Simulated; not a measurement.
**CaF$_{2}$: strain and displacement**

```yaml
crystal:
  lattice:
    - [0.00000, 2.73125, 2.73125]
    - [2.73125, 0.00000, 2.73125]
    - [2.73125, 2.73125, 0.00000]
  atoms:
    - { symbol: Ca, position: [0.00000, 0.00000, 0.00000] }
    - { symbol: F, position: [0.25000, 0.25000, 0.25000] }
    - { symbol: F, position: [0.75000, 0.75000, 0.75000] }
```

Atoms are numbered in the order listed.

The cell is COD entry 5000222, as deposited and not checked against the literature; nothing was relaxed.

Method: DFT, PBEsol, all-electron LAPW, scalar-relativistic.

Settings: a Γ-centred 8×8×8 k mesh, Fermi–Dirac smearing of 0.02 eV, basis error target 1 meV/atom, no spin polarisation.

The unchanged cell is at -1.91 GPa.

Semilocal functionals give too small gaps.

x, y and z are the Cartesian axes of the cell as listed; fractional coordinates follow a strain, and an engineering shear is twice the off-diagonal strain component.

One change gave: energy change under 1 meV/atom; stress change (xx, yy, zz, yz, xz, xy) 0.03, 0.03, 0.03, -0.33, -0.33, -0.33 GPa, compression positive; change of the force on F2 (-0.018, -0.018, -0.018) eV/Å; gap on the k mesh 7.10 → 7.10 eV. Which change was it?
A. equal xy, yz and zx engineering shear strains of +1 %
B. equal xy, yz and zx engineering shear strains of -2 %
C. equal xy, yz and zx engineering shear strains of -1 %
D. equal xy, yz and zx engineering shear strains of -3 %
E. equal xy, yz and zx engineering shear strains of +3 %
F. equal xy, yz and zx engineering shear strains of +2 %

A. For equal xy, yz and zx engineering shear strains of -3 %: energy change +4 meV/atom; stress change (xx, yy, zz, yz, xz, xy) 0.30, 0.30, 0.30, 1.24, 1.24, 1.24 GPa, compression positive; change of the force on F3 (-0.081, -0.081, -0.081) eV/Å; gap on the k mesh 7.10 → 7.11 eV. For equal xy, yz and zx engineering shear strains of -1 %: energy change under 1 meV/atom; stress change (xx, yy, zz, yz, xz, xy) 0.03, 0.03, 0.03, 0.37, 0.37, 0.37 GPa, compression positive; change of the force on F2 (0.022, 0.022, 0.022) eV/Å; gap on the k mesh 7.10 → 7.10 eV. For equal xy, yz and zx engineering shear strains of +2 %: energy change +2 meV/atom; stress change (xx, yy, zz, yz, xz, xy) 0.12, 0.12, 0.12, -0.64, -0.64, -0.64 GPa, compression positive; change of the force on F2 (-0.033, -0.033, -0.033) eV/Å; gap on the k mesh 7.10 → 7.11 eV. For equal xy, yz and zx engineering shear strains of -2 %: energy change +2 meV/atom; stress change (xx, yy, zz, yz, xz, xy) 0.13, 0.13, 0.13, 0.78, 0.78, 0.78 GPa, compression positive; change of the force on F2 (0.049, 0.049, 0.049) eV/Å; gap on the k mesh 7.10 → 7.11 eV. For equal xy, yz and zx engineering shear strains of +3 %: energy change +4 meV/atom; stress change (xx, yy, zz, yz, xz, xy) 0.26, 0.26, 0.26, -0.91, -0.91, -0.91 GPa, compression positive; change of the force on F3 (0.045, 0.045, 0.045) eV/Å; gap on the k mesh 7.10 → 7.11 eV.

Run times: 7 timed runs behind this (inputs of 3 atoms) needed 12 to 19 s of wall time each (median 12 s), on one thread of Arm Neoverse V1 or Intel Xeon Platinum 8488C (Sapphire Rapids). Launch command: `dft run input.yaml --threads 1 --pin off --max-ram 6144MiB --backend cpu --events-out ev --progress --plain --runs-dir out`. The hosts were shared, so the times are rough. The program was a development build.
